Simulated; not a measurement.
Input and command of a calculation (plane waves; scalar-relativistic PAW potentials unless the input names others):

```yaml
crystal:
  lattice:
    - [-1.5764743774, -2.7305337185, 0.0]
    - [1.5764743774, -2.7305337185, 0.0]
    - [0.0, 0.0, 18.9896049492]
  atoms:
    - { symbol: Mo, position: [1.0, 1.0, 0.7894818261] }
    - { symbol: Mo, position: [0.3333333333, 0.3333333333, 0.157922086] }
    - { symbol: Mo, position: [0.6666666667, 0.6666666667, 0.473701956] }
    - { symbol: S, position: [1.0, 1.0, 0.556002263] }
    - { symbol: S, position: [0.3333333333, 0.3333333333, 0.8717821331] }
    - { symbol: S, position: [0.6666666667, 0.6666666667, 0.240222393] }
    - { symbol: S, position: [1.0, 1.0, 0.3913209851] }
    - { symbol: S, position: [0.3333333333, 0.3333333333, 0.7071008552] }
    - { symbol: S, position: [0.6666666667, 0.6666666667, 0.0755411151] }
basis:
  ecutwfc: 420
kpoints:
  mp_grid: { grid: [10, 10, 2] }
hamiltonian:
  xc: pbe
  dispersion: d3bj
  hubbard: { sites: [{ species: Mo, l: f, u_eff: 30.0 }] }
scf:
  occupations: { method: gaussian, width: 0.05 }
  max_iter: 100
output:
  forces: true
  eigenvalues: true
  stress: true
```

```bash
dft run input.yaml --threads 2 --pin off --max-ram 5120MiB --backend cpu --events-out ev --progress --plain --runs-dir out
```

Problem. What is wrong with this input?

Solution. The program refuses it, because of a U on a shell that isn't there (hamiltonian.hubbard: not typed → {"sites": [{"species": "Mo", "l": "f", "u_eff": 30.0}]}). Without that key it is accepted.

Abridged log:
```
Error: inconsistent input (hamiltonian.hubbard.sites[].l, hamiltonian.hubbard.sites[].shell): the file of Mo doesn't list 4f, and it can't be added: PBE doesn't bind the shell 4f of the free atom, whose level lies at +1.05 eV. Type an atom or ion with it (hamiltonian.pseudopotentials.projection_atoms), take another file or name another shell
```